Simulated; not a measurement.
**ZnS with fluorine replacing S: Gradients around a point defect**

Defect: fluorine replacing S, cell charge +1, 24 atoms; a supercell of ZnS (space group P6_3mc) built from an entry of the Crystallography Open Database (COD), with the ions relaxed around the defect (PBE).

```cif
data_Zn12S11F
_symmetry_space_group_name_H-M 'P31m'
_symmetry_Int_Tables_number 157
_cell_length_a 6.6211
_cell_length_b 6.6211
_cell_length_c 12.5200
_cell_angle_alpha 90.000
_cell_angle_beta 90.000
_cell_angle_gamma 120.000
loop_
_atom_site_label
_atom_site_type_symbol
_atom_site_symmetry_multiplicity
_atom_site_Wyckoff_symbol
_atom_site_fract_x
_atom_site_fract_y
_atom_site_fract_z
Zn1 Zn 3 c 0.6643 0.6643 0.9969
Zn4 Zn 3 c 0.6685 0.6685 0.5043
Zn7 Zn 1 a 0.0000 0.0000 0.2163
Zn8 Zn 2 b 0.3333 0.6667 0.2503
Zn10 Zn 3 c 0.0000 0.6646 0.7506
S13 S 3 c 0.6627 0.6627 0.1876
S16 S 3 c 0.6700 0.6700 0.6875
F F 1 a 0.0000 0.0000 0.4654
S20 S 2 b 0.3333 0.6667 0.4374
S22 S 3 c 0.0000 0.6676 0.9375
```

One atom of each set is listed.

All values are calculated (DFT, PBE, plane waves and PAW, scalar-relativistic, 420 eV cutoff, Γ-centred 3×3×2 k-points, Fermi–Dirac smearing 0.01 eV, cell charge +1), not measured.

V_zz is the principal component of the electric field gradient with the largest magnitude, η = (V_xx − V_yy)/V_zz and C_Q = eQV_zz/h.

Moments used: Q(67Zn) = 122.0 mb; Q(33S) = -69.40 mb. A dash for C_Q marks nuclei without such a moment.

The last gradient column comes from a run on the pure host: its own cell of 8 atoms at the same lattice, PBE, 10×10×3 k-points, ions relaxed with PBE. Small differences can come from the two k-meshes.

Q: What gradients do the nuclei at and around the defect feel?

A: The run is not spin-polarised.

```csv
site,atoms alike,distance (Å),to the next image (Å),V_zz (10²¹ V/m²),η,C_Q (MHz),V_zz (η) in the pure host
F,1,0.00,6.62,-7.27,0.00,–,S 0.18 (0.00)
Zn4,3,2.25,4.45,6.78,0.41,20.0,0.15 (0.00)
Zn7,1,3.12,7.32,14.87,0.00,43.9,-0.007 (0.00)
S16,3,3.54,5.24,1.90,0.18,-3.20,0.11 (0.00)
S20,2,3.84,3.84,-2.06,0.00,3.46,0.18 (0.00)
S13,3,4.13,5.60,1.99,0.04,-3.34,0.11 (0.00)
Zn10,3,4.20,5.67,-0.34,0.16,-0.995,-0.007 (0.00)
Zn8,2,4.68,4.68,-0.069,0.00,-0.202,-0.007 (0.00)
Zn1,3,6.27,7.02,1.92,0.25,5.67,0.15 (0.00)
S22,3,6.31,6.97,0.39,0.13,-0.662,0.18 (0.00)
```

Against the pure host, among the host's own atoms, the gradient tensor moves most on Zn7 at 3.12 Å, by 14.88 along its most changed direction (V_zz from -0.007 to 14.87); on S22, the farthest listed (6.31 Å), it moves by 0.24. On Zn4 and S13 the largest value lies along another axis than in the host, so the two V_zz can't be compared directly. On S20 the defect's part outweighs the host's, and V_zz turns sign along the same axis.

The impurity has 3 Zn at 2.25 Å; also 1 Zn at 3.12 Å.

The defect repeats with the cell of 24 atoms, so it feels its images. S20, Zn8, Zn1 and S22 lie about as near to a second image as to the first, so V_zz and η there (zeros too) aren't those beside a lone defect. The relaxation keeps the site symmetry 3m of the start, so the impurity can move only along its axis; a start off the site could end lower. A uniform background compensates the cell's charge.

Timing: of two timed runs behind this (inputs of 8 to 24 atoms), the shorter needed 65 s of wall time and the longer 6.4 min, on one thread of Arm Neoverse N1 or Arm Neoverse V2. Launch command: `dft run input.yaml --threads 1 --pin off --max-ram 3072MiB --backend cpu --events-out ev --progress --plain --runs-dir out`. The machines were shared, so the times are rough. The program was a development build.
